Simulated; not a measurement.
**LDA, PBE, PBEsol and r²SCAN on InAs**

```yaml
crystal:
  lattice:
    - [0.00000, 3.02400, 3.02400]
    - [3.02400, 0.00000, 3.02400]
    - [3.02400, 3.02400, 0.00000]
  atoms:
    - { symbol: In, position: [0.00000, 0.00000, 0.00000] }
    - { symbol: As, position: [0.75000, 0.75000, 0.75000] }
```

Atom numbers follow the list: In1, As2.

The cell is COD entry 1537448, as deposited and not checked against the literature; nothing was relaxed. It is an old determination, and later ones may differ.

Spin–orbit coupling is left out, though it moves levels of the heavy atoms by tenths of an eV or more.

One fixed cell is solved with several functionals by all-electron LAPW, scalar-relativistically. A positive pressure means that the functional wants a larger cell.

The runs use a Γ-centred 10×10×10 k mesh, Fermi–Dirac smearing of 0.08 eV, basis error target 0.25 meV/atom, no spin polarisation.

Gaps under 0.4 eV may close at points that the mesh misses.

**Question.** One of the runs gave P (GPa) = 3.89, gap over the k mesh and a high-symmetry path (eV) = none, lowest level at Γ above −25 eV, from the valence-band top or, without a gap, the Fermi level (eV) = -14.56. Which setting was it?
A. PBE
B. r²SCAN
C. PBEsol
D. LDA

**Answer.** A. The full set:
| setting | P (GPa) | gap over the k mesh and a high-symmetry path (eV) | lowest level at Γ above −25 eV, from the valence-band top or, without a gap, the Fermi level (eV) |
| --- | --- | --- | --- |
| PBE | 3.89 | none | -14.56 |
| LDA | -0.63 | none | -14.49 |
| PBEsol | 1.14 | none | -14.50 |
| r²SCAN | 1.88 | 0.25 | -14.90 |

Time and hardware: 4 timed runs behind this (inputs of 2 atoms) took 23 to 64 s of wall time each, on one thread of Arm Neoverse V1 or Intel Xeon 6975P-C (Granite Rapids). Launch command: `dft run input.yaml --threads 1 --pin off --max-ram 2048MiB --backend cpu --events-out ev --progress --plain --runs-dir out`. The hosts were shared, so the times are rough. The program was a development build.
